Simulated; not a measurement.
**Bi2Se3 (Paraguanajuatite): relaxation of cell and atoms with PBE**

Crystal: Bi2Se3 (Paraguanajuatite).

```xyz
5
Lattice="2.0715 1.1960 9.5453 -2.0715 1.1960 9.5453 0.0000 -2.3920 9.5453" Properties=species:S:1:pos:R:3 pbc="T T T"
Bi    0.0000    0.0000   17.1587
Bi    0.0000    0.0000   11.4773
Se    0.0000    0.0000   22.5738
Se    0.0000    0.0000    6.0622
Se    0.0000    0.0000    0.0000
```

```json
{
 "Program": "unnamed code",
 "Task": "relaxation of cell and atoms",
 "Functional": "PBE",
 "Potentials or basis": "built-in PAW",
 "Cutoff": "420 eV (not typed: the program's choice for these potentials)",
 "k mesh": "8 × 8 × 8",
 "Occupations": "fermi-dirac, width 0.05 eV",
 "Spin": "no spin polarisation",
 "Target pressure": "20 GPa",
 "Target pressure (GPa)": "20"
}
```

```yaml
Relaxed_volume: 22.80 Å³/atom
Relaxed_cell: a = 9.112 Å, b = 9.112 Å, c = 9.112 Å, α = 24.45°, β = 24.45°, γ = 24.45°
Space_group_after_relaxing_to_0.05_Å: R-3m (No. 166)
Energy_change_on_relaxing_the_enthalpy_is_what_falls: +319.4 meV/atom
Ionic_steps: 6
Pressure_after_relaxing: 20.0 GPa
Largest_force_after_relaxing: 0.006 eV/Å
Band_gap_on_the_k_mesh: 0.12 eV, direct
```

Forces in eV/Å, atoms in the order of the input:
```
Bi   0.000  0.000 -0.006
Bi   0.000  0.000  0.006
Se   0.000  0.000 -0.002
Se   0.000  0.000  0.002
Se   0.000  0.000  0.000
```

The path:
```csv
step,energy change (eV),largest force (eV/Å),volume (Å³)
1,0.0000,0.1594,141.89
2,0.9673,1.0750,121.92
3,1.6147,0.2505,113.87
4,1.6214,0.0302,113.77
5,1.5928,0.0059,113.99
6,1.5969,0.0057,113.99
```

Final structure:
```
Bi Se
1.0
     1.92985    1.11420    8.83552
    -1.92985    1.11420    8.83552
     0.00000   -2.22840    8.83552
Bi Se
2 3
Direct
  0.59684 0.59684 0.59684
  0.40316 0.40316 0.40316
  0.79764 0.79764 0.79764
  0.20236 0.20236 0.20236
  0.00000 0.00000 0.00000
```

Levels at points of the mesh, in eV from the valence-band top:
| k point | band 37 | band 38 | band 39 | band 40 | band 41 | band 42 |
| --- | --- | --- | --- | --- | --- | --- |
| (0.00, 0.00, 0.00) | -1.76 | -1.76 | 0.00 | 0.12 | 0.80 | 0.80 |
| (0.00, 0.00, -0.50) | -4.06 | -1.76 | -0.59 | 0.23 | 0.83 | 2.42 |
| (0.00, -0.50, -0.50) | -3.05 | -2.63 | -1.34 | 0.16 | 1.74 | 2.41 |
| (-0.50, -0.50, -0.50) | -2.08 | -1.64 | -1.15 | 1.11 | 1.55 | 1.55 |

Wall time 81 s on 2 threads of Arm Neoverse V2 (shared host), peak memory 0.65 GiB.

Caveat: the volume moved by over 15 %; the plane-wave basis is chosen anew once the cell has moved, so the energies of steps on either side of that aren't comparable; spin-orbit coupling is left out, which as a rule narrows the gap of such compounds by several tenths of an eV. A k mesh can miss the band edges.
